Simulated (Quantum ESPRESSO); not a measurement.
# SrSi3Au under changes of volume

One of the cells (19.427 Å³/atom); the others are scaled copies at fixed shape and fractional positions:

```
Au Sr Si
1.0
    -2.21381    2.21381    4.95485
     2.21381   -2.21381    4.95485
     2.21381    2.21381   -4.95485
Au Sr Si
1 1 3
Direct
  0.63324 0.63324 0.00000
  0.99907 0.99907 0.00000
  0.75583 0.25583 0.50000
  0.25583 0.75583 0.50000
  0.37854 0.37854 0.00000
```

The cell is a database's computed one.

- Program: Quantum ESPRESSO 7.5
- Functional: LDA
- Potentials or basis: GBRV 1.5 LDA
- Cutoff: 612 eV
- Density cutoff: 4898 eV
- k mesh: 9 × 9 × 9
- Occupations: fermi-dirac, width 0.05 eV
- Spin: no spin polarisation

```tsv
volume (Å³/atom)	energy over the lowest point (meV/atom)	pressure (GPa)	largest force (eV/Å)
18.261	1.25	1.6	0.274
18.650	0.00	-0.5	0.251
19.038	3.67	-2.4	0.228
19.427	11.71	-4.1	0.205
19.815	23.61	-5.6	0.181
20.204	38.93	-7.0	0.158
20.592	?	?	?
```

Question: What does the run at 20.592 Å³/atom give?

Answer: Energy over the lowest point 57.24 meV/atom; pressure -8.1 GPa; largest force 0.190 eV/Å.

Worked out: A Birch-Murnaghan fit of order 3 (a polynomial in V^(-2/3)) to the other rows has its minimum at 18.55 Å³/atom with B0 = V·E''(V) = 100 GPa and B' = 4.8 at fixed shape and positions, which overstates the stiffness. It gives 57.24 meV/atom at 20.592 Å³/atom, against the run's 57.24, and -dE/dV = -8.1 GPa, against -8.1.

Energies are extrapolated to zero smearing.

Time and hardware: 7 timed runs behind this (LDA single point; inputs of 5 atoms) took 88 s to 1.9 min of wall time each (median 1.7 min), on 2 MPI ranks of Arm Neoverse V2. Launch command: `OMP_NUM_THREADS=1 mpirun -n 2 pw.x -nk 2 -in pw.in > pw.out`. The hosts were shared with other jobs, which can slow a run.
